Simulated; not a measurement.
# Te2Pd: one candidate structure

Aim: relax Te2Pd from this start, structure listed in a database for this formula (P-3m1, No. 164), and see where it ends.

Method: DFT PBE, scalar-relativistic, plane waves, PAW.

### Step 1. Starting point

The structure is trigonal, space group P-3m1 (No. 164). The conventional cell has a = 4.070 Å, b = 4.070 Å, c = 5.233 Å, α = 90.00°, β = 90.00°, γ = 120.00°. Te (site symmetry 3m) has 3 Pd at 2.72 Å as nearest neighbours. Pd (site symmetry -3m) is surrounded by 6 Te at 2.72 Å.

As a file:

```cif
data_structure
_symmetry_space_group_name_H-M 'P-3m1'
_symmetry_Int_Tables_number 164
_cell_length_a 4.0701
_cell_length_b 4.0701
_cell_length_c 5.2331
_cell_angle_alpha 90.000
_cell_angle_beta 90.000
_cell_angle_gamma 120.000
_cell_volume 75.08
loop_
_atom_site_label
_atom_site_type_symbol
_atom_site_symmetry_multiplicity
_atom_site_Wyckoff_symbol
_atom_site_fract_x
_atom_site_fract_y
_atom_site_fract_z
_atom_site_occupancy
Te1 Te 2 d 0.33333 0.66667 0.26109 1
Pd1 Pd 1 a 0.00000 0.00000 0.00000 1
```

### Step 2. Probe: one point at the start

The input, input.yaml:

```yaml
crystal:
  lattice:
    - [4.0700878408, 0.0, 0.0]
    - [-2.0350439204, 3.5247994658, 0.0]
    - [0.0, 0.0, 5.23308461]
  atoms:
    - { symbol: Te, position: [0.33333333, 0.66666667, 0.26109091] }
    - { symbol: Te, position: [0.66666667, 0.33333333, 0.73890909] }
    - { symbol: Pd, position: [0.0, 0.0, 0.0] }
basis:
  ecutwfc: 420
kpoints:
  mp_grid: { grid: [6, 6, 4] }
hamiltonian:
  xc: pbe
scf:
  occupations: { method: gaussian, width: 0.1 }
  lower_state_search: "off"
output:
  forces: true
  stress: true
  eigenvalues: true
```

Started as:

```sh
dft run input.yaml --threads 1 --pin off --max-ram 2560MiB --backend cpu --events-out ev --progress --plain --runs-dir out
```

Standard output, cut to the lines that bear on the results:

```text
Warning: RAYON_NUM_THREADS=1 ignored (pool sized by the plan → 1); use --threads N
[...]
Pseudopotentials: kind: paw
Pseudopotential: Te, paw, valence charge 16, recommended cutoff 420 eV (normal), Te.paw
Pseudopotential: Pd, paw, valence charge 18, recommended cutoff 420 eV (normal), Pd.paw
Functional definition: PBE
[...]
Crystal: 3 atoms, lattice volume = 75.075 Å³
Basis set: ecut = 420 eV, 1433 PW (Γ), exchange–correlation on 60×60×72 points (8 copies of the dense FFT grid, shifted against one another)
Bands: 30, of which v1, the nominal top of the filled ones, is band 25 counted from 1 (24 counted from 0)
Symmetry: 12 space group operations
Space group: P-3m1 (ITA 164), of the structure as read, at distance tolerance 4.2e-5 Å
k-points: 24 of 144
[...]
SCF iter   1: F=—  HF=-20933.740133 eV  |F-HF|=—  |Δ(HF+E_count)|=         —  Δρ=2.51e-3  dr2=5.75e-3  ethr=1.77e-3  ⟨swp⟩=6.3  Hψ=3100  notcnv=0
[...]
SCF iter   6: F=-20933.740842 eV  HF=-20933.740842 eV  |F-HF|=8.97e-9  |Δ(HF+E_count)|=   1.63e-7  Δρ=6.22e-6  dr2=3.37e-8  ethr=2.00e-10  ⟨swp⟩=7.6  Hψ=3192  notcnv=0
[...]
SCF converged after 6 iterations
Free energy (F): -20933.740842 eV
[...]
E sigma→0 (E₀):  -20933.736306 eV
Entropy (-TS):   -0.009072 eV (-3.024 meV/atom)
Fermi energy:    12.432212 eV
[...]
--- Forces (eV/Å), atoms counted from 1 ---
  atom   1  Te     0.00000000    -0.00000000     0.07970068
  atom   2  Te     0.00000000     0.00000000    -0.07970068
  atom   3  Pd     0.00000000     0.00000000     0.00000000
[...]
--- Stress (GPa, compression-positive) ---
        1.550948       0.000000       0.000000
        0.000000       1.550948      -0.000000
        0.000000      -0.000000       0.785675
  P = ⅓ Tr σ = 1.2959 GPa (12.959 kbar)
--- Band table (eV; the first three rows and the last of 24) ---
[...]
```

Wall time 3 s (1 thread of Arm Neoverse V1, shared host); peak memory 0.35 GiB.

The probe gives pressure 1.3 GPa, largest force 0.08 eV/Å, gap on this mesh none (metal). The gap decides the next run's mesh: 12×12×10 points.

### Step 3. The relaxation

input.yaml: that of step 2 with these lines changed.

```diff
@@ -12,3 +12,3 @@
 kpoints:
-  mp_grid: { grid: [6, 6, 4] }
+  mp_grid: { grid: [12, 12, 10] }
 hamiltonian:
@@ -17,3 +17,2 @@
   occupations: { method: gaussian, width: 0.1 }
-  lower_state_search: "off"
 output:
@@ -22 +21,6 @@
   eigenvalues: true
+relax:
+  adjacent_minimum: "off"
+  f_tol: 0.01
+  max_steps: 80
+  cell: { stress_tol: 0.05 }
```

Started as:

```sh
dft run input.yaml --threads 1 --pin off --max-ram 2560MiB --backend cpu --events-out ev --progress --plain --runs-dir out
```

Standard output:

```text
Warning: RAYON_NUM_THREADS=1 ignored (pool sized by the plan → 1); use --threads N
Engine: dft, aarch64-unknown-linux-gnu
[... 4 set-up lines as earlier in the session ...]
  parameter kappa = 0.804
  parameter beta = 0.06672455060314922
  exchange = pbe_x(kappa = kappa, mu = beta*pi^2/3)
  correlation = pbe_c(beta = beta)
Crystal: 3 atoms, lattice volume = 75.075 Å³
Basis set: ecut = 420 eV, 1433 PW (Γ), exchange–correlation on 60×60×72 points (8 copies of the dense FFT grid, shifted against one another)
Bands: 30, of which v1, the nominal top of the filled ones, is band 25 counted from 1 (24 counted from 0)
[... 2 set-up lines as earlier in the session ...]
k-points: 162 of 1440
Non-local potential: Te, projectors of the file, l = 0: 2, l = 1: 2, l = 2: 2, l = 3: 2
Non-local potential: Pd, projectors of the file, l = 0: 2, l = 1: 2, l = 2: 2, l = 3: 1
PAW form: soft (Blöchl's): semilocal exchange-correlation on the pseudo side does not see the compensation charge
PAW one-centre angular grid: Te, 590 points (default); XC on 64 Gauss nodes
PAW one-centre angular grid: Pd, 590 points (default); XC on 64 Gauss nodes
Initial density: superposition of atomic densities (neutral atoms: chi_scale 0, normalization atom), corrected by the library's trained network
Initial wavefunctions: pseudopotential atomic-orbital guess
Functional: x = pbe(κ = 0.804, μ = 0.2195149727645171), c = pbe(β = 0.06672455060314922)
SCF iter   1: F=—  HF=-20933.746819 eV  |F-HF|=—  |Δ(HF+E_count)|=         —  Δρ=2.44e-3  dr2=7.11e-3  ethr=1.77e-3  ⟨swp⟩=6.2  Hψ=20892  notcnv=0
preconditioner: auto → LDOS  [metal: Δε(μ)=0.018 eV  Ē_g=8.671 eV  σ=0.100 eV  W_gap=0.10  n_scr=22 (ndim 8)  ℏωp=20.1 eV  f_vac=0.015  D(μ)=1.57/eV (n_scr^D=8)  β→1.0]
SCF iter   2: F=—  HF=-20933.747278 eV  |F-HF|=—  |Δ(HF+E_count)|=   4.59e-4  Δρ=7.39e-4  dr2=2.89e-4  ethr=1.42e-5  ⟨swp⟩=2.0  Hψ=7929  notcnv=0
SCF iter   3: F=—  HF=-20933.747322 eV  |F-HF|=—  |Δ(HF+E_count)|=   4.47e-5  Δρ=3.44e-4  dr2=7.74e-5  ethr=5.79e-7  ⟨swp⟩=2.0  Hψ=8799  notcnv=0
SCF iter   4: F=—  HF=-20933.747329 eV  |F-HF|=—  |Δ(HF+E_count)|=   6.44e-6  Δρ=6.97e-5  dr2=3.86e-6  ethr=1.55e-7  ⟨swp⟩=2.1  Hψ=6293  notcnv=0
SCF iter   5: F=—  HF=-20933.747329 eV  |F-HF|=—  |Δ(HF+E_count)|=   1.34e-7  Δρ=2.02e-5  dr2=3.36e-7  ethr=7.72e-9  ⟨swp⟩=2.0  Hψ=8362  notcnv=0
SCF iter   6: F=-20933.747329 eV  HF=-20933.747329 eV  |F-HF|=6.91e-11  |Δ(HF+E_count)|=   6.12e-8  Δρ=3.64e-6  dr2=9.64e-9  ethr=2.00e-10  ⟨swp⟩=8.0  Hψ=21584  notcnv=0
SCF 1 converged in 6 iterations: F = -20933.747329 eV  dr2 = 9.64e-9
relax step   1: F+E_penalty+E_count = -20933.74732866 eV  Δ(F+E_penalty+E_count) = +0.000e0 eV  max|allowed force component| = 1.331e-1 eV/Å  Δτ_max = 0.0000 Å  P = +1.302 GPa  Ω = 75.075 Å³  (6 SCF iters, dr2 threshold 1.00e-7 eV, accepted)
Crystal: 3 atoms, lattice volume = 76.974 Å³
Basis set: ecut = 420 eV, 1481 PW (Γ), exchange–correlation on 60×60×72 points (8 copies of the dense FFT grid, shifted against one another)
Initial density: handed on by an earlier stage of this run
Initial wavefunctions: those handed on with the density
iter 1 solved again at ethr=4.87e-5 eV; its pass at ethr=3.10e-3 eV (dr2=2.44e-2 eV) is discarded
SCF iter   1: F=—  HF=-20933.749870 eV  |F-HF|=—  |Δ(HF+E_count)|=         —  Δρ=4.39e-3  dr2=2.47e-2  ethr=4.87e-5  ⟨swp⟩=1.0  Hψ=25867  notcnv=0
preconditioner: auto → LDOS  [metal: Δε(μ)=0.015 eV  Ē_g=8.524 eV  σ=0.100 eV  W_gap=0.08  n_scr=22 (ndim 8)  ℏωp=19.9 eV  f_vac=0.013  D(μ)=1.62/eV (n_scr^D=8)  β→1.0]
SCF iter   2: F=—  HF=-20933.746718 eV  |F-HF|=—  |Δ(HF+E_count)|=   3.15e-3  Δρ=2.01e-3  dr2=2.79e-3  ethr=4.87e-5  ⟨swp⟩=2.0  Hψ=6025  notcnv=0
SCF iter   3: F=—  HF=-20933.746393 eV  |F-HF|=—  |Δ(HF+E_count)|=   3.25e-4  Δρ=5.95e-4  dr2=2.60e-4  ethr=5.58e-6  ⟨swp⟩=2.0  Hψ=8737  notcnv=0
SCF iter   4: F=—  HF=-20933.746362 eV  |F-HF|=—  |Δ(HF+E_count)|=   3.13e-5  Δρ=9.10e-5  dr2=7.18e-6  ethr=5.20e-7  ⟨swp⟩=2.0  Hψ=5935  notcnv=0
SCF iter   5: F=-20933.746362 eV  HF=-20933.746362 eV  |F-HF|=2.50e-8  |Δ(HF+E_count)|=   1.14e-7  Δρ=1.84e-5  dr2=2.07e-7  ethr=6.00e-10  ⟨swp⟩=5.4  Hψ=26418  notcnv=0
SCF 2 converged in 5 iterations: F = -20933.746362 eV  dr2 = 2.07e-7
relax step   2: F+E_penalty+E_count = -20933.74636170 eV  Δ(F+E_penalty+E_count) = +9.670e-4 eV  max|allowed force component| = 1.681e-1 eV/Å  Δτ_max = 0.0203 Å  P = -1.377 GPa  Ω = 76.974 Å³  energy of the carried Pulay correction = -4.606e-4 eV  (5 SCF iters, dr2 threshold 3.00e-7 eV, rejected (line search))
Crystal: 3 atoms, lattice volume = 75.907 Å³
iter 1 solved again at ethr=1.60e-5 eV; its pass at ethr=3.10e-3 eV (dr2=7.99e-3 eV) is discarded
SCF iter   1: F=—  HF=-20933.754169 eV  |F-HF|=—  |Δ(HF+E_count)|=         —  Δρ=2.46e-3  dr2=7.59e-3  ethr=1.60e-5  ⟨swp⟩=1.0  Hψ=24335  notcnv=0
preconditioner: auto → LDOS  [metal: Δε(μ)=0.006 eV  Ē_g=8.592 eV  σ=0.100 eV  W_gap=0.03  n_scr=22 (ndim 8)  ℏωp=20.0 eV  f_vac=0.011  D(μ)=1.56/eV (n_scr^D=8)  β→1.0]
SCF iter   2: F=—  HF=-20933.753199 eV  |F-HF|=—  |Δ(HF+E_count)|=   9.70e-4  Δρ=1.13e-3  dr2=8.74e-4  ethr=1.52e-5  ⟨swp⟩=2.0  Hψ=6042  notcnv=0
SCF iter   3: F=—  HF=-20933.753091 eV  |F-HF|=—  |Δ(HF+E_count)|=   1.08e-4  Δρ=3.20e-4  dr2=7.22e-5  ethr=1.75e-6  ⟨swp⟩=2.0  Hψ=8773  notcnv=0
SCF iter   4: F=—  HF=-20933.753099 eV  |F-HF|=—  |Δ(HF+E_count)|=   7.84e-6  Δρ=4.66e-5  dr2=1.78e-6  ethr=1.44e-7  ⟨swp⟩=2.0  Hψ=5964  notcnv=0
SCF iter   5: F=—  HF=-20933.753102 eV  |F-HF|=—  |Δ(HF+E_count)|=   3.30e-6  Δρ=9.95e-6  dr2=6.10e-8  ethr=3.55e-9  ⟨swp⟩=2.0  Hψ=8745  notcnv=0
SCF iter   6: F=—  HF=-20933.753102 eV  |F-HF|=—  |Δ(HF+E_count)|=   2.94e-8  Δρ=1.90e-6  dr2=2.33e-9  ethr=1.22e-10  ⟨swp⟩=2.0  Hψ=8287  notcnv=0
SCF iter   7: F=—  HF=-20933.753102 eV  |F-HF|=—  |Δ(HF+E_count)|=   1.25e-9  Δρ=5.88e-7  dr2=2.11e-10  ethr=4.65e-12  ⟨swp⟩=2.0  Hψ=8258  notcnv=0
SCF iter   8: F=-20933.753102 eV  HF=-20933.753102 eV  |F-HF|=1.46e-11  |Δ(HF+E_count)|=  2.04e-10  Δρ=1.12e-7  dr2=4.64e-12  ethr=1.00e-12  ⟨swp⟩=7.2  Hψ=22168  notcnv=0
SCF 3 converged in 8 iterations: F = -20933.753102 eV  dr2 = 4.64e-12
relax step   3: F+E_penalty+E_count = -20933.75310224 eV  Δ(F+E_penalty+E_count) = -5.774e-3 eV  max|allowed force component| = 5.361e-3 eV/Å  Δτ_max = 0.0073 Å  P = +0.078 GPa  Ω = 75.907 Å³  energy of the carried Pulay correction = -2.033e-4 eV  (8 SCF iters, accepted)
Crystal: 3 atoms, lattice volume = 75.923 Å³
Basis set: ecut = 420 eV, 1457 PW (Γ), exchange–correlation on 60×60×72 points (8 copies of the dense FFT grid, shifted against one another)
iter 1 solved again at ethr=2.24e-7 eV; its pass at ethr=3.10e-3 eV (dr2=1.12e-4 eV) is discarded
SCF iter   1: F=—  HF=-20933.753354 eV  |F-HF|=—  |Δ(HF+E_count)|=         —  Δρ=2.99e-4  dr2=5.08e-5  ethr=2.24e-7  ⟨swp⟩=3.0  Hψ=25120  notcnv=0
preconditioner: auto → LDOS  [metal: Δε(μ)=0.009 eV  Ē_g=8.602 eV  σ=0.100 eV  W_gap=0.05  n_scr=22 (ndim 8)  ℏωp=20.0 eV  f_vac=0.012  D(μ)=1.54/eV (n_scr^D=8)  β→1.0]
SCF iter   2: F=—  HF=-20933.753376 eV  |F-HF|=—  |Δ(HF+E_count)|=   2.18e-5  Δρ=1.16e-4  dr2=9.37e-6  ethr=1.02e-7  ⟨swp⟩=2.0  Hψ=6326  notcnv=0
SCF iter   3: F=—  HF=-20933.753374 eV  |F-HF|=—  |Δ(HF+E_count)|=   1.24e-6  Δρ=5.59e-5  dr2=2.52e-6  ethr=1.87e-8  ⟨swp⟩=2.0  Hψ=8912  notcnv=0
SCF iter   4: F=—  HF=-20933.753374 eV  |F-HF|=—  |Δ(HF+E_count)|=   6.48e-7  Δρ=1.82e-5  dr2=2.38e-7  ethr=5.04e-9  ⟨swp⟩=3.0  Hψ=8937  notcnv=0
SCF iter   5: F=-20933.753374 eV  HF=-20933.753374 eV  |F-HF|=5.67e-9  |Δ(HF+E_count)|=   4.89e-8  Δρ=2.80e-6  dr2=7.94e-9  ethr=1.49e-10  ⟨swp⟩=6.0  Hψ=19437  notcnv=0
SCF 4 converged in 5 iterations: F = -20933.753374 eV  dr2 = 7.94e-9
relax step   4: F+E_penalty+E_count = -20933.75337375 eV  Δ(F+E_penalty+E_count) = -2.715e-4 eV  max|allowed force component| = 5.288e-3 eV/Å  Δτ_max = 0.0000 Å  P = -0.007 GPa  Ω = 75.923 Å³  energy of the carried Pulay correction = -2.071e-4 eV  (5 SCF iters, dr2 threshold 7.47e-8 eV, accepted)
Initial wavefunctions: pseudopotential atomic-orbital guess (no wavefunctions were taken with the density)
iter 1 solved again at ethr=5.43e-8 eV; its pass at ethr=3.10e-3 eV (dr2=2.72e-5 eV) is discarded
SCF iter   1: F=—  HF=-20933.753079 eV  |F-HF|=—  |Δ(HF+E_count)|=         —  Δρ=2.39e-4  dr2=9.56e-7  ethr=5.43e-8  ⟨swp⟩=4.0  Hψ=33661  notcnv=0
preconditioner: auto → LDOS  [metal: Δε(μ)=0.009 eV  Ē_g=8.601 eV  σ=0.100 eV  W_gap=0.05  n_scr=22 (ndim 8)  ℏωp=20.0 eV  f_vac=0.012  D(μ)=1.54/eV (n_scr^D=8)  β→1.0]
SCF iter   2: F=—  HF=-20933.753579 eV  |F-HF|=—  |Δ(HF+E_count)|=   5.00e-4  Δρ=6.02e-6  dr2=1.34e-8  ethr=1.91e-9  ⟨swp⟩=2.0  Hψ=6570  notcnv=0
SCF iter   3: F=—  HF=-20933.753579 eV  |F-HF|=—  |Δ(HF+E_count)|=   1.10e-9  Δρ=2.75e-6  dr2=4.81e-9  ethr=2.69e-11  ⟨swp⟩=2.0  Hψ=8916  notcnv=0
SCF iter   4: F=—  HF=-20933.753579 eV  |F-HF|=—  |Δ(HF+E_count)|=   2.16e-9  Δρ=5.75e-7  dr2=1.62e-10  ethr=9.62e-12  ⟨swp⟩=2.0  Hψ=8261  notcnv=0
SCF iter   5: F=—  HF=-20933.753579 eV  |F-HF|=—  |Δ(HF+E_count)|=  3.64e-12  Δρ=2.78e-7  dr2=8.38e-11  ethr=1.00e-12  ⟨swp⟩=7.8  Hψ=25650  notcnv=0
SCF iter   6: F=-20933.753579 eV  HF=-20933.753579 eV  |F-HF|=3.64e-12  |Δ(HF+E_count)|=  1.82e-11  Δρ=5.37e-8  dr2=1.55e-12  ethr=1.00e-12  ⟨swp⟩=5.4  Hψ=22007  notcnv=0
SCF 5 converged in 6 iterations: F = -20933.753579 eV  dr2 = 1.55e-12
relax step   5: F+E_penalty+E_count = -20933.75357926 eV  Δ(F+E_penalty+E_count) = -2.055e-4 eV  max|allowed force component| = 5.259e-3 eV/Å  Δτ_max = 0.0000 Å  P = -0.009 GPa  Ω = 75.923 Å³  stress off target by 1.17e-2 GPa  SCF on the basis re-selected at this cell (its energy is not comparable with the rows above)  (6 SCF iters)
basis re-selected at this cell: Δ(F+E_penalty+E_count) = -2.055e-4 eV, ΔP = -0.002 GPa vs the last step (what re-selecting the basis moved, of the pressure what is left beyond the Pulay correction that the steps carried, after the strain that the cell walked since its last selection, with what the two solves' SCF thresholds leave and, on support functions, any second-order correction that the steps lacked; it is no measure of the basis error at this ecutwfc). This SCF's stress stands 1.17e-2 GPa from its target on what of the cell is left free (relax.cell.stress_tol is 5.00e-2 GPa) and its largest allowed force component is 5.26e-3 eV/Å (relax.f_tol is 1.00e-2 eV/Å): within both
SCF converged after 6 iterations
Free energy (F): -20933.753579 eV
Harris-Foulkes:  -20933.753579 eV  (|F-HF|=3.64e-12)
Internal energy: -20933.745886 eV  (E = F + TS)
E sigma→0 (E₀):  -20933.749733 eV
Entropy (-TS):   -0.007693 eV (-2.564 meV/atom)
Fermi energy:    12.149286 eV
--- Per-component energies (eV) ---
  E_band       = -715.886146
  E_kinetic    = 874.299091
  E_local      = -4872.640388  (includes V_loc(G=0)·N_el)
  E_nonlocal   = -404.058537
  E_hartree    = 2598.051716
  E_xc         = -417.401325
  E_vxc        = -420.162274  (∫ρ·V_xc dr)
  E_paw        = -13074.951166  (= ΣΔE_a)
  E_vpaw       = -1089.427406  (= ΣTr[D̂ρ^β])
  E_aug_tail   = -0.000142  (compensation charges beyond the density's cutoff)
  E_ewald      = -5637.045134
  E_smearing   = -0.007693  (= −TS)
  E_closure    = -0.000000  (closes the sum)
  Σ components = -20933.753579   (vs F -20933.753579, Δ=0.00e0)
--- Forces (eV/Å), atoms counted from 1 ---
  atom   1  Te    -0.00000000     0.00000000     0.00525876
  atom   2  Te     0.00000000    -0.00000000    -0.00525876
  atom   3  Pd     0.00000000    -0.00000000     0.00000000
  max |Σ_I F_I| component: 8.67e-19 eV/Å
--- Stress (GPa, compression-positive) ---
       -0.007881      -0.000000      -0.000000
        0.000000      -0.007881       0.000000
       -0.000000       0.000000      -0.011747
  P = ⅓ Tr σ = -0.0092 GPa (-0.092 kbar)
--- Band table (eV; the first three rows and the last of 162) ---
  k-point 0: bands = ["-72.8547", "-38.6123", "-38.6123", "-38.5299", "-25.1068", "-25.1060", "-25.1060", "-25.1019", "-25.0846", "-25.0846", "-25.0662", "-25.0662", "-25.0651", "-25.0651", "-1.0511", "2.0204", "6.3566", "7.3393", "7.3393", "8.9368", "8.9368", "9.9334", "12.0663", "12.0663", "12.8138", "12.8138", "13.9255", "15.2959", "17.0786", "18.5829"]
  k-point 1: bands = ["-72.8547", "-38.6123", "-38.6123", "-38.5299", "-25.1067", "-25.1057", "-25.1057", "-25.1020", "-25.0853", "-25.0853", "-25.0661", "-25.0661", "-25.0650", "-25.0650", "-1.0041", "1.8731", "6.5410", "7.3488", "7.3488", "8.9338", "8.9338", "9.9430", "11.9348", "11.9348", "12.9707", "12.9707", "13.6643", "15.3811", "17.2666", "18.4815"]
  k-point 2: bands = ["-72.8547", "-38.6123", "-38.6123", "-38.5299", "-25.1065", "-25.1045", "-25.1045", "-25.1021", "-25.0871", "-25.0871", "-25.0659", "-25.0659", "-25.0646", "-25.0646", "-0.8640", "1.5014", "7.0130", "7.3741", "7.3741", "8.9263", "8.9263", "9.9751", "11.6975", "11.6975", "13.0402", "13.2802", "13.2802", "15.6454", "17.6596", "18.2424"]
  k-point 161: bands = ["-72.8547", "-38.6139", "-38.6139", "-38.5297", "-25.1065", "-25.1065", "-25.0998", "-25.0922", "-25.0918", "-25.0918", "-25.0646", "-25.0645", "-25.0645", "-25.0635", "0.9945", "0.9945", "6.8359", "6.8359", "7.8343", "8.5323", "8.6611", "8.6611", "9.1378", "9.7062", "9.7062", "14.5038", "14.5038", "19.1605", "19.2688", "19.2688"]
--- Relaxed structure (4 steps of the walk, 3 accepted, 1 SCFs on fresh bases) ---
  F+E_penalty+E_count = -20933.75357926 eV   max|allowed force component| = 5.259e-3 eV/Å   (the final SCF, on the basis selected at the relaxed cell)
  cell:  # Å, volume = 75.9229 Å³
    - [4.104523019629982, 0.0, 0.0]
    - [-2.052261509814991, 3.5546212054175785, -4.291195633629085e-34]
    - [0.0, -6.370912741798233e-34, 5.203757016519255]
  atoms:
    - { symbol: Te, position: [0.33333333333333326, 0.6666666666666665, 0.26247408471810985] }
    - { symbol: Te, position: [0.6666666666666665, 0.33333333333333326, 0.7375259152818902] }
    - { symbol: Pd, position: [-1.365255508564174e-36, -7.588808176192972e-37, 8.043058733543795e-87] }
```

It took 1.8 min on 1 thread of Arm Neoverse V1, shared host; peak memory 0.55 GiB.

Step by step:

| step | E - E(step 1) (eV/cell) | largest force component (eV/Å) | pressure (GPa) | volume (Å³) |
| --- | --- | --- | --- | --- |
| 1 | 0.0000 | 0.1331 | 1.30 | 75.08 |
| 2 | 0.0010 | 0.1681 | -1.38 | 76.97 |
| 3 | -0.0058 | 0.0054 | 0.08 | 75.91 |
| 4 | -0.0060 | 0.0053 | -0.01 | 75.92 |
| 5 | -0.0062 | 0.0053 | -0.01 | 75.92 |

Step 1 is the start. Step 5 repeats the geometry before it on a plane-wave basis chosen anew for that cell, so its energy need not be comparable with the rows above. Step 2 was tried and not accepted.

|  | before | after | change |
| --- | --- | --- | --- |
| a (Å) | 4.070 | 4.105 | +0.8 % |
| b (Å) | 4.070 | 4.105 | +0.8 % |
| c (Å) | 5.233 | 5.204 | -0.6 % |
| volume (Å³/atom) | 25.03 | 25.31 | +1.1 % |
| shortest distance (Å) | 2.718 | 2.735 | +0.6 % |
| space group (0.01 Å) | P-3m1 | P-3m1 | same |

The run keeps the 12 symmetry operations of the start, so it could not have lowered the symmetry.

### Step 4. Results

Formation energies count from the elements, computed with the same settings in runs not shown here.

```
                          quantity                                                                       value
                              cell  a = 4.105 Å, b = 4.105 Å, c = 5.204 Å, α = 90.00°, β = 90.00°, γ = 120.00°
                       space group                                                             P-3m1 (No. 164)
                            volume                                                               25.31 Å³/atom
                   gap on the mesh                                                                none (metal)
formation energy from the elements                                                              -0.327 eV/atom
```

In words: The space group stayed P-3m1, and from the first guess the volume went from 25.03 to 25.31 Å³/atom. With -0.33 eV/atom it lies under the elements, which doesn't yet make it stable against other compounds of them. The runs treat Te without spin-orbit coupling.
